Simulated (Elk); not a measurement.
## InSe: the change of interstitial charge with volume per atom

Results calculated with Elk 11.2.3 patched, not measured. All-electron APW+lo DFT of a crystal at fixed atoms; charges and moments inside the muffin-tin spheres and between them, moments signed along the start.

Cell of the first row (space group C2/m, No. 12):
```
InSe
1.0
      5.7481    -2.0130     0.0000
      5.7481     2.0130     0.0000
     -1.5668     0.0000     4.2354
In Se
2 2
Direct
  0.88400 0.88400 0.00500
  0.11600 0.11600 0.99500
  0.66000 0.66000 0.64200
  0.34000 0.34000 0.35800
```

Settings of every row: method all-electron APW+lo; functional PBE; relativity scalar; k mesh 6x6x6; filling fermi-dirac; smearing width 0.0136 eV; radius times cutoff 8; density cutoff 16 1/bohr; wave l max 10; potential l max 7; inner l max 3; radial mesh scale 2; empty states per atom 8; radial step 4; loop limit 120; point nuclei yes; added local orbitals none.

Atom:
```
element  start moment (sign of the seed field)  sphere radius (Å)
     In                                      0              1.233
     In                                      0              1.233
     Se                                      0             1.1377
     Se                                      0             1.1377
```

```
row  volume per atom (Å³)  interstitial charge (electrons)
  1                24.504                           8.9357
  2                25.026                           8.9880
  3                25.547                           9.0369
  4                25.808                           9.0602
  5                26.068                           9.0827
  6                26.329                           9.1045
  7                 26.59                                ?
  8                27.111                           9.1655
  9                27.633                           9.2029
```

Question: what interstitial charge should row 7 give?

Worked fit of interstitial charge. Take t = volume per atom − 26, in Å³. The shown rows have t = -1.496, -0.974, -0.453, -0.192, 0.068, 0.329, 1.111, 1.633. Least squares give interstitial charge = 9.07689 + 0.086053 × t − 0.0055 × t² electrons; a straight line predicts inner rows, each left out in turn, worse (root mean square 0.0044 against 0.00017 electrons). The rows lie off it by -0.0001, 0.0001, 0.0001, 0.0000, 0.0000, -0.0001, -0.0002, 0.0002. The withheld row has t = 0.59, so the fit gives 9.07689 + 0.086053 × (0.59) − 0.0055 × (0.59)² = 9.1257 electrons.

The calculation gave 9.1255 electrons. The fit lies 0.0002 electrons (0.075 % of the column's range) above it; its largest miss of a shown row is 0.0002 electrons.

Cost: 9 timed runs behind this (inputs of 4 atoms) took 5 to 11 min of wall time each (median 6.4 min), on one thread of various Arm Neoverse and Intel Xeon processors. Launch command: `OMP_NUM_THREADS=1 elk`. The hosts were shared with other jobs, which can slow a run.
